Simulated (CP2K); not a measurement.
## BaO under changes of volume

One of the cells (20.797 Å³/atom); the others are scaled copies at fixed shape and fractional positions:

```
Ba O
1.0
     3.88909    0.00000    0.00000
     1.94454    3.36805    0.00000
     1.94454    1.12268    3.17543
Ba O
1 1
Direct
  0.00000 0.00000 0.00000
  0.50000 0.50000 0.50000
```

```yaml
Program: CP2K 2026.2
Functional: PBEsol
Potentials_or_basis: POTENTIAL_UZH Ba GTH-PBE-q10, O GTH-PBE-q6; TZVP-MOLOPT-PBE-GTH basis
Density_cutoff: 8163 eV
k_mesh: 8 × 8 × 8
Occupations: fermi-dirac, width 0.05 eV
Spin: no spin polarisation
```

| volume (Å³/atom) | energy over the lowest point (meV/atom) | pressure (GPa) | gap on the mesh (eV) |
| --- | --- | --- | --- |
| 19.549 | ? | ? | ? |
| 19.965 | 18.50 | 5.2 | 1.56 |
| 20.381 | 7.69 | 3.2 | 1.65 |
| 20.797 | 1.69 | 1.4 | 1.73 |
| 21.213 | 0.00 | -0.1 | 1.81 |
| 21.629 | 2.17 | -1.5 | 1.88 |
| 22.045 | 7.78 | -2.8 | 1.94 |

Problem. What does the run at 19.549 Å³/atom give?

Solution. Energy over the lowest point 34.72 meV/atom; pressure 7.4 GPa; gap on the mesh 1.46 eV.

Worked out: A Birch-Murnaghan fit of order 3 (a polynomial in V^(-2/3)) to the other rows has its minimum at 21.18 Å³/atom with B0 = V·E''(V) = 76 GPa and B' = 4.7. It gives 34.70 meV/atom at 19.549 Å³/atom, against the run's 34.72, and -dE/dV = 7.4 GPa, against 7.4. A straight line through the other rows of the gap, of slope 3.85 eV per unit of ln V (its deformation potential), extrapolates to 1.49 eV, against the run's 1.46.

Energies are extrapolated to zero smearing.

Caveats: the potentials were made for another functional, which shifts forces and pressure; spin-orbit coupling is left out, which moves the levels of the heavy elements; the basis of atomic orbitals isn't converged, which shifts pressures, moduli and gaps.

A mesh can miss the band edges.

Timing: 7 timed runs behind this (PBEsol single point; inputs of 2 atoms) took 1.7 to 2.3 min of wall time each (median 1.8 min), on one thread of Arm Neoverse V2. Launch command: `OMP_NUM_THREADS=1 cp2k.psmp -i bao_eos.inp -o bao_eos.out`. The hosts were shared with other jobs, which can slow a run.
